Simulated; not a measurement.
How much does the functional matter for the cell of NbIr?

The starting cell is an entry of the Crystallography Open Database (1964):

```yaml
crystal:
  lattice:
    - [2.85035, 0.00000, 0.00000]
    - [0.00000, 2.85035, 0.00000]
    - [0.00000, 0.00000, 3.86100]
  atoms:
    - { symbol: Nb, position: [0.50000, 0.50000, 0.50000] }
    - { symbol: Ir, position: [0.00000, 0.00000, 0.00000] }
```

Atoms and cell were relaxed at zero pressure with plane-wave PAW DFT (one set of PAW datasets, made under PBE, for all functionals; 420 eV; 11×11×8 Γ-centred mesh, fermi-dirac occupations of width 0.100 eV; no spin polarisation, no spin-orbit coupling, no dispersion correction), keeping the symmetry (P4/mmm, No. 123).

What cells and energies do LDA, PBEsol, PBE give?

The relaxed conventional cells:

```csv
functional,a (Å),c (Å),volume (Å³/atom),formation energy (eV/atom)
LDA,2.824,3.836,15.30,-0.537
PBEsol,2.842,3.854,15.57,-0.533
PBE,2.875,3.887,16.06,-0.537
the entry,2.850,3.861,15.68,–
```

LDA gives the smallest volume and PBE the largest, 5.0 % more, the usual order, since LDA overbinds and PBE's gradient terms loosen the lattice. Against the entry's volume: LDA -2.5 %, PBEsol -0.8 %, PBE +2.4 %. No verdict is drawn from this: the entry is old or was flagged in a check, so the entry may be off as well as the functionals. The formation energies span 0.00 eV an atom.

Caveats: each relaxation keeps the start's symmetry, so a distorted cell may lie lower; computed cells are at 0 K with fixed nuclei, while the entry holds thermal expansion, often some tenths of a per cent in volume and more in soft crystals; no spin-orbit coupling, which moves formation energies of heavy elements; formation energies are at zero smearing against the elements' usual phases under the same functional, gases as free molecules, uncorrected.

Run times: 4 timed runs behind this (inputs of 2 atoms) took 8.8 to 9.5 s of wall time each, on 2 threads of Arm Neoverse V1. Launch command: `dft run input.yaml --threads 2 --pin off --max-ram 5632MiB --backend cpu --events-out ev --progress --plain --runs-dir out`. The hosts were shared with other jobs. The program was a development build.
